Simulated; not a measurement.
The system is ZrBrN.

```xyz
6
Lattice="3.6197 0.0000 0.0000 0.0000 4.1193 0.0000 0.0000 0.0000 9.0224" Properties=species:S:1:pos:R:3 pbc="T T T"
Zr    1.8099    0.0000    8.1381
Zr    0.0000    2.0596    0.8842
Br    1.8099    2.0596    2.9761
Br    0.0000    0.0000    6.0463
N     1.8099    2.0596    8.7471
N     0.0000    0.0000    0.2753
```

The cell is a database's computed one.

Base run:

```yaml
Program: an electronic-structure code
Functional: LDA
Potentials_or_basis: built-in PAW
Cutoff: "420 eV (not typed: the program's choice for these potentials)"
k_mesh: 7 × 7 × 3
Occupations: fermi-dirac, width 0.05 eV
Spin: no spin polarisation
```

Its results: band gap on the k mesh 1.73 eV, direct; pressure -4.5 GPa; largest force 0.363 eV/Å.

Problem. The run is repeated on the same cell with these changes: functional from LDA to PBE. What comes out?

Solution. Band gap on the k mesh 1.82 eV, direct; pressure 0.9 GPa; largest force 0.054 eV/Å.

PBE binds less tightly than LDA, so the same cell stands under more pressure.

Caveats: the PAW data sets come from PBE, with cores solved anew for the run's functional, which leaves a small shift of forces and pressure (some runs); this functional lacks dispersion, which binds the layers, so the pressure and a relaxed spacing across them are unreliable (some runs).

Wall-clock times with 6 atoms in the input: PBE band structure, 44 s; LDA band structure, 57 s. They ran on 2 threads of Intel Xeon at 2.5 GHz (Skylake/Cascade Lake). The times give a sense of scale, and aren't a controlled comparison. The hosts were shared with other jobs. The program was a development build.
